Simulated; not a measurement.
The system is Al2O3.

```
Al O
1.0
     4.61378    0.00000    0.00000
     0.00000    9.56328    0.00000
     0.00000    0.00000    3.11986
Al O
4 6
Direct
  0.98298 0.82457 0.00000
  0.01702 0.17543 0.00000
  0.48297 0.67543 0.50000
  0.51702 0.32457 0.50000
  0.50000 0.50000 0.50000
  0.12363 0.75305 0.50000
  0.37637 0.25305 0.00000
  0.62364 0.74695 0.00000
  0.00000 0.00000 0.00000
  0.87636 0.24695 0.50000
```

Measurements of this composition are mostly on another form, of space group No. 167.

```yaml
Program: an electronic-structure code
Task: single point
Functional: PBE
Potentials_or_basis: built-in PAW
Cutoff: "420 eV (not typed: the program's choice for these potentials)"
k_mesh: 6 × 3 × 9
Occupations: fermi-dirac, width 0.05 eV
Spin: no spin polarisation
```

On this cell: pressure 0.0 GPa; largest force 0.190 eV/Å; band gap on the k mesh 3.52 eV, direct.

The same run follows on a disturbed copy (atoms moved at random, drawn with an rms of 0.05 Å):

```
CELL_PARAMETERS angstrom
4.61378 0.00000 0.00000
0.00000 9.56328 0.00000
0.00000 0.00000 3.11986
ATOMIC_POSITIONS crystal
Al 0.98535 0.82117 0.00856
Al 0.02608 0.17684 0.99332
Al 0.47141 0.67473 0.49208
Al 0.51547 0.32469 0.48458
O 0.50076 0.49596 0.50223
O 0.12932 0.75132 0.49037
O 0.37415 0.25590 0.99138
O 0.62863 0.74332 0.00436
O 0.00605 0.00131 0.98689
O 0.88235 0.24401 0.51834
```

Task: What changes?

Result: The energy moves by +26.5 meV/atom; pressure 0.9 GPa; largest force 2.118 eV/Å; band gap on the k mesh 3.24 eV, indirect (least direct gap 3.25 eV).

Forces on the atoms (eV/Å):
```
Al  -0.297  1.527 -0.852
Al  -0.399 -0.524  1.130
Al   1.505 -1.212  0.477
Al   0.689 -1.217  0.455
O   -0.162  2.112 -0.008
O   -0.634  0.139  0.868
O    0.368 -0.137 -0.027
O   -0.136  0.048 -0.532
O   -0.001 -1.449  0.122
O   -0.934  0.711 -1.632
```

Stress tensor (GPa, compression positive):
```
 3.58 -0.41  1.06
-0.41  0.80 -1.70
 1.06 -1.70 -1.76
```

Caveats: odd divisions of the mesh miss points on the zone boundary, where band edges often lie, so the gap on the mesh can be too wide.

A k mesh can miss the band edges.

Run times: of two timed runs behind this (PBE single point; inputs of 10 atoms), the shorter took 8.1 s of wall time and the longer 22 s, on 4 threads of AMD EPYC 7571. Launch command: `dft run input.yaml --threads 4 --pin off --max-ram 11264MiB --backend cpu --events-out ev --progress --plain --runs-dir out`. The hosts were shared, so the times are rough. The program was a development build.
